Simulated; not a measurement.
**Al2O3: ideal shear of a crystal plane**

The calculation used an electronic-structure code, DFT r2SCAN, scalar-relativistic, plane waves, PAW. Settings: plane waves to 500 eV, k-mesh 6×6×3 (Γ-centred), Gaussian smearing 0.05 eV. No spin polarisation. Energies are free energies at this smearing, counted from the undisturbed cell; pressure is positive in compression.

Reference structure (relaxed at this level):

```
Al O
1.0
    -4.75914    0.00000    0.00000
    -2.37957   -4.12154    0.00000
    -2.37957   -1.37385    8.66327
Al O
8 12
Direct
  0.07404 0.07404 0.35432
  0.57404 0.57404 0.85432
  0.17596 0.17596 0.04858
  0.67596 0.67596 0.54858
  0.42596 0.42596 0.29858
  0.92596 0.92596 0.79858
  0.32404 0.32404 0.60432
  0.82404 0.82404 0.10432
  0.31861 0.62500 0.70145
  0.81861 0.12500 0.20145
  0.93139 0.31861 0.70145
  0.43139 0.81861 0.20145
  0.62500 0.93139 0.70145
  0.12500 0.43139 0.20145
  0.18139 0.87500 0.95145
  0.68139 0.37500 0.45145
  0.56861 0.18139 0.95145
  0.06861 0.68139 0.45145
  0.87500 0.56861 0.95145
  0.37500 0.06861 0.45145
```

The cut lies on the cell's a–b face, a (0 0 1) plane (indices in the standard cell, whose axes needn't be the Cartesian ones shown) of area 19.61 Å², between layers 0.84 Å apart. Vector c is tilted by f times 1·a + 1·b (length 8.243 Å) with the atoms' Cartesian places fixed: one unrelaxed fault a cell. The traction is dγ/du, the slope of γ against the slip u in Å.

| f | γ (mJ/m²) | traction (GPa) |
| --- | --- | --- |
| 0.0000 | 0 | 0.0 |
| 0.0833 | 3712 | 111.7 |
| 0.1667 | 10932 | 30.5 |
| 0.2500 | 8219 | -44.9 |
| 0.3333 | 7250 | 0.0 |
| 0.4167 | 9165 | 91.5 |
| 0.5000 | 18570 | 59.2 |
| 0.5833 | 9836 | -182.9 |
| 0.6667 | 4097 | 0.1 |
| 0.7500 | 9591 | 173.2 |
| 0.8333 | 17238 | -84.9 |
| 0.9167 | 4533 | -153.0 |

Problem. Read off the first barrier and the stress needed to climb it, and compare with Frenkel's sinusoid.

Solution. The traction changes sign between f = 0.167 and 0.250, so by linear interpolation the first maximum lies at f = 0.200, a slip of 1.65 Å, with γ ≈ 10932 mJ/m², which stands in for the unstable fault energy γ_us, and the steepest sampled slope before it is 111.7 GPa. A sinusoid γ = γ_us sin²(πu/λ) with its maximum there has λ = 3.30 Å and a largest slope πγ_us/λ = 104.0 GPa (1 mJ/m² per Å = 0.01 GPa). The stand-in is too high: the stress and forces give a traction of 306.6 GPa across the line at this point, so it is no saddle, and slip that bends off the line crosses lower.

Problem. Is there a metastable fault on this line?

Solution. The samples dip to a local minimum of 7250 mJ/m² at f = 0.333. If it survives relaxation and slip across the line, it is a planar fault that lets a dislocation split into partials, more widely the lower its energy (an antiphase boundary, where the slip puts unlike atoms in each other's places).

The cut is rigid; relaxing the faces lowers these energies and usually the stresses.

Cost: 12 runs of about 9.9 core-minutes in all, on Intel Xeon 6975P-C (Granite Rapids) (shared hosts).